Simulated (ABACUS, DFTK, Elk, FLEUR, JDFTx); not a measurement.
## Equation of state of LiF under PBEsol

Space group Fm-3m (No. 225). a = 4.028 Å, b = 4.028 Å, c = 4.028 Å, α = 90.00°, β = 90.00°, γ = 90.00°
```tsv
atom	site	symmetry	x	y	z
F	4b	m-3m	0.5000	0.0000	0.0000
Li	4a	m-3m	0.0000	0.0000	0.0000
```

The cell was scaled at fixed shape and fractions and run with Elk, all-electron APW+lo, large basis; PBEsol, k mesh 11 × 11 × 11 on the cell of 2 atoms, fermi-dirac occupations of 0.05 eV, no spin polarisation, no spin-orbit coupling. Energies are those that the program minimises, any entropy of the smearing included.

```csv
V (Å³/atom),energy over the lowest row (meV/atom)
7.6790,3.776
7.8424,?
8.0058,0.000
8.1692,0.495
8.3326,2.365
8.4959,5.474
8.6593,9.695
```

Q: Fit the third-order Birch-Murnaghan form, give V0, B0 and B′, and predict the energy left open.

A: With y = (V0/V)^(2/3), E = E0 + (9 V0 B0/16) [(y - 1)³ B′ + (y - 1)² (6 - 4y)]. Least squares through the rows shown give V0 = 8.0320 Å³/atom, E0 = -0.020 meV, B0 = 72.47 GPa (1 eV/Å³ = 160.218 GPa) and B′ = 4.24, with a largest miss of 0.001 meV. At V = 7.8424 the form with these constants gives 1.035 meV; the run gave 1.036 meV an atom. Other set-ups at this level, from all their volumes (Å³/atom, GPa): ABACUS, PseudoDojo NC SR 0.4.1 PBEsol standard, plane waves: V0 8.009, B0 72.94; DFTK, PseudoDojo SR PBEsol 0.4.1 standard (PBEsol): V0 8.009, B0 72.98; FLEUR, all-electron, FLAPW: V0 8.017, B0 75.07; JDFTx, PseudoDojo-SR-PBEsol-0.4.1-standard with smoothed tails: V0 8.009, B0 72.98. Measured volume: 8.158 Å³/atom at 298.15 K (a printed reference work), so the fit lies -1.5 % from it. The runs are for a static lattice.

Wall-clock times with 2 atoms in the input, where recorded: PBEsol equation of state in Elk, 4.2 min on 2 threads of Arm Neoverse V2. The times give a sense of scale. The hosts were shared with other jobs, which can slow a run.
